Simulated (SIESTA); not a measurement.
**HgBr (Kuzminite): band structure with LDA**

Crystal: HgBr (Kuzminite).

```
CELL_PARAMETERS angstrom
-2.33000 2.33000 5.56000
2.33000 -2.33000 5.56000
2.33000 2.33000 -5.56000
ATOMIC_POSITIONS crystal
Hg 0.88400 0.88400 0.00000
Hg 0.11600 0.11600 0.00000
Br 0.65300 0.65300 0.00000
Br 0.34700 0.34700 0.00000
```

```
Program             : SIESTA 5.4.2
Task                : band structure
Functional          : LDA
Potentials or basis : PseudoDojo 0.4 standard (LDA files)
Basis               : DZP (energy shift 0.003 Ry; two zetas on semicore shells)
Grid cutoff         : 800 Ry
Energy shift        : 0.003 Ry
k mesh              : 8 × 8 × 8
Occupations         : fermi-dirac, width 0.05 eV
Spin                : no spin polarisation
```

```json
{"Pressure": "-3.1 GPa", "Largest force": "0.159 eV/Å", "Band gap on the k mesh": "1.99 eV, indirect (least direct gap 2.75 eV)", "Band gap along the path": "1.89 eV, indirect (least direct gap 2.71 eV)"}
```

Forces on the atoms (eV/Å):
```
Hg   0.000  0.000 -0.057
Hg   0.000  0.000  0.057
Br   0.000  0.000 -0.159
Br   0.000  0.000  0.159
```

Stress tensor (GPa, compression positive):
```
-4.17  0.00  0.00
 0.00 -4.17  0.00
 0.00  0.00 -0.97
```

Levels at the corners of the path, in eV from the valence-band top:
```csv
point,band 23,band 24,band 25,band 26,band 27,band 28,band 29,band 30,band 31,band 32
Γ,-2.88,-1.83,-1.83,-1.37,-1.37,3.07,5.85,5.85,7.64,9.45
X,-2.58,-2.48,-1.84,-1.75,-1.37,3.14,5.12,6.58,6.82,7.86
Y,-2.91,-1.97,-1.96,-1.34,-1.18,3.17,4.67,6.57,6.87,7.85
S,-2.22,-1.53,-0.98,-0.59,-0.28,3.71,4.17,5.23,5.77,6.52
Γ,-2.88,-1.83,-1.83,-1.37,-1.37,3.07,5.85,5.85,7.64,9.45
Z,-2.33,-2.33,-1.05,-1.05,-0.87,2.52,5.54,7.12,7.12,8.66
S1,-2.22,-1.53,-0.98,-0.59,-0.28,3.71,4.17,5.23,5.77,6.52
N,-1.28,-1.28,-1.28,-1.13,-0.01,3.09,3.79,4.99,5.66,6.97
P,-2.88,-2.88,-1.56,-1.56,-0.94,2.21,5.69,5.69,7.91,8.38
Y1,-2.91,-1.97,-1.96,-1.34,-1.18,3.17,4.67,6.57,6.87,7.85
Z,-2.33,-2.33,-1.05,-1.05,-0.87,2.52,5.54,7.12,7.12,8.66
X,-2.58,-2.48,-1.84,-1.75,-1.37,3.14,5.12,6.58,6.82,7.86
P,-2.88,-2.88,-1.56,-1.56,-0.94,2.21,5.69,5.69,7.91,8.38
```

It took 34 s on 1 thread of Arm Neoverse V2 (shared host), peak memory 0.34 GiB.

Caveat: short orbitals over semicore shells can move pressures by several GPa; the valence orbitals were made in a potential fitted to the semicore shell under them, which widens gaps by tenths of an eV or more; spin-orbit coupling is left out, which moves the levels of the heavy elements; the mesh misses the band edges, which the band path finds closer together; the basis of atomic orbitals isn't converged, which shifts pressures, moduli and gaps.
